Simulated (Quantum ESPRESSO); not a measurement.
TiCo3: equation of state with LDA

TiCo3:

```
Co Ti
1.0
     3.57100    0.00000    0.00000
     0.00000    3.57100    0.00000
     0.00000    0.00000    3.57100
Co Ti
3 1
Cartesian
  1.7855 1.7855 0.0000
  1.7855 0.0000 1.7855
  0.0000 1.7855 1.7855
  0.0000 0.0000 0.0000
```

```
Program                     : Quantum ESPRESSO 7.5
Task                        : equation of state
Functional                  : LDA
Potentials or basis         : GBRV 1.5 LDA
Cutoff                      : 762 eV
Density cutoff              : 6095 eV
k mesh                      : 8 × 8 × 8
Occupations                 : fermi-dirac, width 0.05 eV
Spin                        : collinear spin, ferromagnetic start
Starting moments            : [2.0, 2.0, 2.0, 1.0] μB
Form of the LDA correlation : PZ81
Mixing beta                 : 0.3
Most SCF iterations         : 120
SCF threshold               : 8e-10 Ry
```

* Equilibrium volume: 10.64 Å³/atom (rough: see the caveat)
* Bulk modulus: 356 GPa (rough)

Energy against volume, from the lowest point:
| volume (Å³/atom) | energy (meV/atom) |
| --- | --- |
| 10.701 | 0.00 |
| 10.929 | 6.60 |
| 11.157 | 20.00 |
| 11.384 | 43.03 |
| 11.612 | 64.46 |
| 11.840 | 85.49 |
| 12.067 | 113.14 |

All runs of the series together: 14 min on 2 threads of Intel(R) Xeon(R) Platinum 8488C (Sapphire Rapids) (shared host).

Caveat: the fit is doubtful: noisy points or a state that changes with volume; the minimum lies near or beyond the end of the volumes run.
